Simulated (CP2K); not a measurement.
Set up this calculation in CP2K 2026.2, as the native input.

* Task: band structure
* Functional: r2SCAN
* Potentials or basis: POTENTIAL_UZH As GTH-SCAN-q5, Ti GTH-SCAN-q12; TZVP-MOLOPT-SCAN-GTH basis
* Density cutoff: 9184 eV
* k mesh: 8 × 8 × 5
* Occupations: fermi-dirac, width 0.0259 eV
* Spin: no spin polarisation
* SCF solver: diagonalisation with k points
* Quickstep method: GPW
* EPS_DEFAULT: 1.0E-9
* EPS_SCF: 1.0E-6
* MAX_SCF: 100
* SCF_GUESS: ATOMIC
* k points reduced by the point group: yes
* Mesh centred on Gamma: yes
* CHOLESKY: OFF
* EPS_EIGVAL: 1.0E-7
* MIXING METHOD: BROYDEN_MIXING
* MIXING ALPHA: 0.4
* NBUFFER: 8
* NGRIDS: 5
* Basis sets: As TZVP-MOLOPT-SCAN-GTH-q5, Ti TZVP-MOLOPT-SCAN-GTH-q12
* Potentials: As GTH-SCAN-q5 of POTENTIAL_UZH, Ti GTH-SCAN-q12 of POTENTIAL_UZH
* ADDED_MOS: [20]
* Points a segment of the path (NPOINTS): 8
* Bands added on the path: 4
* MPI ranks: 4
* REL_CUTOFF (Ry): 60 Ry
* MIXING BETA (1/bohr): 1.5 1/bohr
* CUTOFF of the grids: 675 Ry

TiAs:

```
CELL_PARAMETERS angstrom
3.68019 0.00000 0.00000
-1.84009 3.18714 0.00000
0.00000 0.00000 6.02367
ATOMIC_POSITIONS crystal
As 0.33333 0.66667 0.25000
As 0.66667 0.33333 0.75000
Ti 0.00000 0.00000 0.00000
Ti 0.00000 0.00000 0.50000
```

The cell is a database's computed one.

These files were run (other wordings do the same):

tias_bands.inp

```
&GLOBAL
  PROJECT tias_bands
  RUN_TYPE ENERGY_FORCE
  PRINT_LEVEL LOW
&END GLOBAL
&FORCE_EVAL
  METHOD QS
  STRESS_TENSOR ANALYTICAL
  &DFT
    BASIS_SET_FILE_NAME BASIS_MOLOPT_UZH
    POTENTIAL_FILE_NAME POTENTIAL_UZH
    &MGRID
      CUTOFF 675
      REL_CUTOFF 60
      NGRIDS 5
    &END MGRID
    &QS
      METHOD GPW
      EPS_DEFAULT 1.0E-9
    &END QS
    &KPOINTS
      SCHEME MONKHORST-PACK 8 8 5
      GAMMA_CENTERED T
      SYMMETRY T
      SYMMETRY_BACKEND SPGLIB
    &END KPOINTS
    &SCF
      SCF_GUESS ATOMIC
      EPS_SCF 1.0E-6
      MAX_SCF 100
      ADDED_MOS 20
      CHOLESKY OFF
      EPS_EIGVAL 1.0E-7
      &DIAGONALIZATION ON
        ALGORITHM STANDARD
      &END DIAGONALIZATION
      &MIXING ON
        METHOD BROYDEN_MIXING
        ALPHA 0.4
        BETA 1.5
        NBUFFER 8
      &END MIXING
      &SMEAR ON
        METHOD FERMI_DIRAC
        ELECTRONIC_TEMPERATURE 300.56
      &END SMEAR
    &END SCF
    &XC
      &XC_FUNCTIONAL
        &MGGA_X_R2SCAN
        &END MGGA_X_R2SCAN
        &MGGA_C_R2SCAN
        &END MGGA_C_R2SCAN
      &END XC_FUNCTIONAL
    &END XC
    &PRINT
      &KPOINTS ON
      &END KPOINTS
      &MULLIKEN ON
      &END MULLIKEN
      &MO ON
        ENERGIES T
        OCCUPATION_NUMBERS T
        &EACH
          QS_SCF 0
        &END EACH
        ADD_LAST NUMERIC
      &END MO
      &BAND_STRUCTURE
        FILE_NAME bands.bs
        ADDED_MOS 4
        &KPOINT_SET
          UNITS B_VECTOR
          NPOINTS 8
          SPECIAL_POINT GAMMA 0.00000000 0.00000000 0.00000000
          SPECIAL_POINT M 0.50000000 0.00000000 0.00000000
          SPECIAL_POINT K 0.33333333 0.33333333 0.00000000
          SPECIAL_POINT GAMMA 0.00000000 0.00000000 0.00000000
          SPECIAL_POINT A 0.00000000 0.00000000 0.50000000
          SPECIAL_POINT L 0.50000000 0.00000000 0.50000000
          SPECIAL_POINT H 0.33333333 0.33333333 0.50000000
          SPECIAL_POINT A 0.00000000 0.00000000 0.50000000
        &END KPOINT_SET
        &KPOINT_SET
          UNITS B_VECTOR
          NPOINTS 8
          SPECIAL_POINT L 0.50000000 0.00000000 0.50000000
          SPECIAL_POINT M 0.50000000 0.00000000 0.00000000
        &END KPOINT_SET
        &KPOINT_SET
          UNITS B_VECTOR
          NPOINTS 8
          SPECIAL_POINT K 0.33333333 0.33333333 0.00000000
          SPECIAL_POINT H 0.33333333 0.33333333 0.50000000
        &END KPOINT_SET
      &END BAND_STRUCTURE
    &END PRINT
  &END DFT
  &SUBSYS
    &CELL
      A 3.6801875022 0.0000000000 0.0000000000
      B -1.8400937511 3.1871358676 0.0000000000
      C 0.0000000000 0.0000000000 6.0236670400
      PERIODIC XYZ
    &END CELL
    &COORD
      SCALED
      As  0.3333333333 0.6666666667 0.2500000000
      As  0.6666666667 0.3333333333 0.7500000000
      Ti  0.0000000000 0.0000000000 0.0000000000
      Ti  0.0000000000 0.0000000000 0.5000000000
    &END COORD
    &KIND As
      BASIS_SET TZVP-MOLOPT-SCAN-GTH-q5
      POTENTIAL GTH-SCAN-q5
    &END KIND
    &KIND Ti
      BASIS_SET TZVP-MOLOPT-SCAN-GTH-q12
      POTENTIAL GTH-SCAN-q12
    &END KIND
    &PRINT
      &ATOMIC_COORDINATES ON
      &END ATOMIC_COORDINATES
      &CELL ON
      &END CELL
    &END PRINT
  &END SUBSYS
  &PRINT
    &FORCES ON
    &END FORCES
    &STRESS_TENSOR ON
    &END STRESS_TENSOR
  &END PRINT
&END FORCE_EVAL
```

Potentials or basis: POTENTIAL_UZH As GTH-SCAN-q5, Ti GTH-SCAN-q12; TZVP-MOLOPT-SCAN-GTH basis.

Run with:

```console
$ OMP_NUM_THREADS=1 mpirun -n 4 cp2k.psmp -i tias_bands.inp -o tias_bands.out
```

It gave:

The pressure is -0.7 GPa and the band gap on the k mesh is none (metal or under the smearing width). The mulliken charges are As -0.32; Ti +0.32 e.

Caveat: Mulliken charges move with the basis; the basis of atomic orbitals isn't converged, which shifts pressures, moduli and gaps.

Wall time 42 s on 4 MPI ranks on Arm Neoverse V2 (shared host).
